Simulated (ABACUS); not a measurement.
# HgS (F-43m) in ABACUS: reference runs, part 2 of 2

ABACUS 3.10.1. The steps go on from the part before.

## Step 3: Single point, PBE (atoms moved at random, drawn with an rms of 0.05 Å)

Contents of INPUT:

```
INPUT_PARAMETERS
suffix              HgS
calculation         scf
basis_type          pw
pseudo_dir          ./
symmetry            1
dft_functional      pbe
ecutwfc             66
pseudo_rcut         10
nspin               1
nbands              17
ks_solver           dav
smearing_method     fd
smearing_sigma      0.00367493
scf_thr             1e-08
scf_nmax            100
mixing_type         broyden
mixing_beta         0.7
cal_force           1
cal_stress          1
kpar                4
```

Contents of STRU:

```
ATOMIC_SPECIES
Hg 200.5920 Hg.upf
S 32.0600 S.upf

LATTICE_CONSTANT
1.8897261246

LATTICE_VECTORS
0.0000000000 2.9258500000 2.9258500000
2.9258500000 0.0000000000 2.9258500000
2.9258500000 2.9258500000 0.0000000000

ATOMIC_POSITIONS
Direct

Hg
0.0
1
0.0055540000 -0.0006570000 -0.0086660000 1 1 1

S
0.0
1
0.7450420000 0.7464670000 0.7603570000 1 1 1
```

Contents of KPT:

```
K_POINTS
0
Gamma
8 8 8 0 0 0
```

Potentials or basis: PseudoDojo NC SR 0.4.1 PBE standard, plane waves.

The run is started by

```console
$ OMP_NUM_THREADS=1 mpirun -np 4 abacus > log
```

running log:

```text
ABACUS v3.10.1

               Atomic-orbital Based Ab-initio Computation at UStc

 ------------------------------------------------------------------------------------

 READING GENERAL INFORMATION
                           global_out_dir = OUT.HgS/
                           global_in_card = INPUT
                               pseudo_dir = ./
                              orbital_dir =
                                    DSIZE = 4
                                    GSIZE = 1

 READING UNITCELL INFORMATION
                                    ntype = 2
                  lattice constant (Bohr) = 1.88973
              lattice constant (Angstrom) = 1

 READING ATOM TYPE 1
                               atom label = Hg
                      L=0, number of zeta = 1
                      L=1, number of zeta = 1
                      L=2, number of zeta = 1
             number of atom for this type = 1

 READING ATOM TYPE 2
                               atom label = S
                      L=0, number of zeta = 1
                      L=1, number of zeta = 1
                      L=2, number of zeta = 1
             number of atom for this type = 1

                        TOTAL ATOM NUMBER = 2
DIRECT COORDINATES
    atom                   x                   y                   z     mag                  vx                  vy                  vz
taud_Hg1            0.0055540000        0.9993430000        0.9913340000  0.0000        0.0000000000        0.0000000000        0.0000000000
taud_S1            0.7450420000        0.7464670000        0.7603570000  0.0000        0.0000000000        0.0000000000        0.0000000000

                          Volume (Bohr^3) = 338.051
                             Volume (A^3) = 50.094

 Lattice vectors: (Cartesian coordinate: in unit of a_0)
                   +0            +2.92585            +2.92585
             +2.92585                  +0            +2.92585
             +2.92585            +2.92585                  +0
 Reciprocal vectors: (Cartesian coordinate: in unit of 2 pi/a_0)
            -0.170891           +0.170891           +0.170891
            +0.170891           -0.170891           +0.170891
            +0.170891           +0.170891           -0.170891
 The esolver type has been set to : ksdft_pw
[... 221 lines left out ...]

 PW ALGORITHM --------------- ION=   1  ELEC=   1--------------------------------
 Notice: Threshold on eigenvalues was too large.
 hsover_error=0.26 > DRHO=0.103791
 Origin diag ethr = 0.01
 New diag ethr = 0.000399195

 Density error is 0.104573918014
                          Error Threshold = 0.000399194537496
----------------------------------------------------------
     Energy           Rydberg                 eV
----------------------------------------------------------
 E_KohnSham     -355.2947427697      -4834.0329711123
 E_Harris       -358.3104998842      -4875.0644516533
 E_Fermi        0.5902487137         8.0307457432
----------------------------------------------------------
[... 63 lines left out ...]
 Density error is 5.72659503685e-09
                          Error Threshold = 2.07449736327e-10
----------------------------------------------------------
     Energy           Rydberg                 eV
----------------------------------------------------------
 E_KohnSham     -355.3314691103      -4834.5326586104
 E_KS(sigma->0) -355.3314472263      -4834.5323608640
 E_Harris       -355.3318588244      -4834.5379609429
 E_band         -36.2966237953       -493.8409017781
 E_one_elec     -201.5222672900      -2741.8511090229
 E_Hartree      105.9281110466       1441.2258886107
 E_xc           -61.5819217248       -837.8650292478
 E_Ewald        -198.1553473741      -2696.0418134575
 E_entropy(-TS) -0.0000437679        -0.0005954929
 E_descf        0.0000000000         0.0000000000
 E_exx          0.0000000000         0.0000000000
 E_Fermi        0.6173712381         8.3997666199
----------------------------------------------------------

 charge density convergence is achieved
 final etot is -4834.5326586 eV
 EFERMI = 8.3997666199 eV

 STATE ENERGY(eV) AND OCCUPATIONS    NSPIN == 1
 1/65 kpoint (Cartesian) = 0.0000 0.0000 0.0000 (3119 pws)
       1       -106.093     0.00390625
       2       -54.4425     0.00390625
       3       -54.4377     0.00390625
       4       -54.4254     0.00390625
       5       -4.94984     0.00390625
       6        1.17473     0.00390625
[... 9 lines left out ...]
      16        14.3485    8.35387e-55
[... 82 lines left out ...]
       4       -54.4255     0.00781250
       5       -4.87295     0.00781250
       6        1.21376     0.00781250
[... 9 lines left out ...]
      16        14.5276    4.64794e-56
      17        14.5961    1.18045e-56

[... levels at 59 further k points ...]

------------------------------------------------------------------------------------------
 TOTAL-FORCE (eV/Angstrom)
------------------------------------------------------------------------------------------
                       Hg1         0.1423906435         0.0537610679        -0.1128141579
                        S1        -0.1423906435        -0.0537610679         0.1128141579
------------------------------------------------------------------------------------------

----------------------------------------------------------------
 TOTAL-STRESS (KBAR)
----------------------------------------------------------------
        41.9066189883        -6.7350675898         3.5700337746
        -6.7350675898        42.4553507110         8.3894722283
         3.5700337746         8.3894722283        42.1431465033
----------------------------------------------------------------
 TOTAL-PRESSURE: 42.168372 KBAR

 --------------------------------------------
 !FINAL_ETOT_IS -4834.5326586104447415 eV
 --------------------------------------------
```

stdout:

```text
4,OpenMP thread number: 1,Total thread number: 4,Local thread limit: 192
                              ABACUS v3.10.1

               Atomic-orbital Based Ab-initio Computation at UStc

%%%%%%%%%%%%%%%%%%%%%%%%%%%%%%%%%%%%%%%%%%%%%%%%%%%%%%%%%%%%%%%%%%%%%%%%%%%%%%%%%%%%%%%%%%%%%%%%%%%%%%%%%
[... 34 lines left out ...]
 TOTAL-STRESS (KBAR)
----------------------------------------------------------------
        41.9066189883        -6.7350675898         3.5700337746
        -6.7350675898        42.4553507110         8.3894722283
         3.5700337746         8.3894722283        42.1431465033
----------------------------------------------------------------
 TOTAL-PRESSURE: 42.168372 KBAR
```

Hardware: 4 MPI ranks of Intel Xeon 6975P-C (Granite Rapids), shared host.

What came out:

| Quantity | Value |
| --- | --- |
| Free energy | -4834.5327 eV |
| Pressure | 4.2 GPa |
| Largest force | 0.189 eV/Å |
| Band gap on the k mesh | none (metal or under the smearing width) |

Forces in eV/Å, atoms in the order of the input:
```
Hg   0.142  0.054 -0.113
S   -0.142 -0.054  0.113
```

Spin-orbit coupling is left out, which matters for the levels of Hg.
